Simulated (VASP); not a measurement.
**GaAgS2 under changes of volume**

One of the cells (21.919 Å³/atom); the others are scaled copies at fixed shape and fractional positions:

```
Ag Ga S
1.0
     4.09338   -4.09404    0.00000
     4.09338    4.09404    0.00000
    -4.08611    0.00000    5.23165
Ag Ga S
2 2 4
Direct
  0.11817 0.87225 0.50604
  0.87225 0.11817 0.00604
  0.61873 0.36928 0.50627
  0.36928 0.61873 0.00627
  0.70398 0.99457 0.25486
  0.49608 0.28294 0.75784
  0.99457 0.70398 0.75486
  0.28294 0.49608 0.25784
```

The cell comes from a database or a generator and needn't be the stable form of this composition.

| Quantity | Value |
| --- | --- |
| Program | VASP 6.6.1 |
| Functional | PBE |
| Potentials or basis | VASP PAW PBE potentials, release 64 (Ag, Ga_d, S) |
| Cutoff | 520 eV |
| k mesh | 5 × 5 × 5 |
| Occupations | fermi-dirac, width 0.05 eV |
| Spin | no spin polarisation |

| volume (Å³/atom) | energy over the lowest point (meV/atom) | pressure (GPa) | gap on the mesh (eV) | largest force (eV/Å) |
| --- | --- | --- | --- | --- |
| 20.199 | 40.14 | 7.2 | 1.34 | 0.401 |
| 20.629 | 23.36 | 5.3 | 1.26 | 0.331 |
| 21.059 | 11.45 | 3.6 | 1.17 | 0.266 |
| 21.919 | ? | ? | ? | ? |
| 22.348 | 0.00 | -0.6 | 0.94 | 0.092 |
| 22.778 | 2.91 | -1.7 | 0.87 | 0.042 |

Task: What does the run at 21.919 Å³/atom give?

Result: Energy over the lowest point 0.20 meV/atom; pressure 0.7 GPa; gap on the mesh 1.02 eV; largest force 0.146 eV/Å.

Worked out: A Birch-Murnaghan fit of order 3 (a polynomial in V^(-2/3)) to the other rows has its minimum at 22.16 Å³/atom with B0 = V·E''(V) = 63 GPa and B' = 4.7 at fixed shape and positions, which overstates the stiffness. It gives 0.20 meV/atom at 21.919 Å³/atom, against the run's 0.20, and -dE/dV = 0.7 GPa, against 0.7. A straight line through the other rows of the gap, of slope -3.93 eV per unit of ln V (its deformation potential), gives 1.02 eV, against the run's 1.02.

Energies are extrapolated to zero smearing.

Spin-orbit coupling on Ag, Ga is left out.

Timing: 6 timed runs behind this (PBE equation of state; inputs of 8 atoms) took 4 to 4.9 min of wall time each (median 4.4 min), on one MPI rank of Intel Xeon Platinum 8488C (Sapphire Rapids). Launch command: `mpirun -np 1 vasp_std > vasp.out`. The hosts were shared with other jobs.
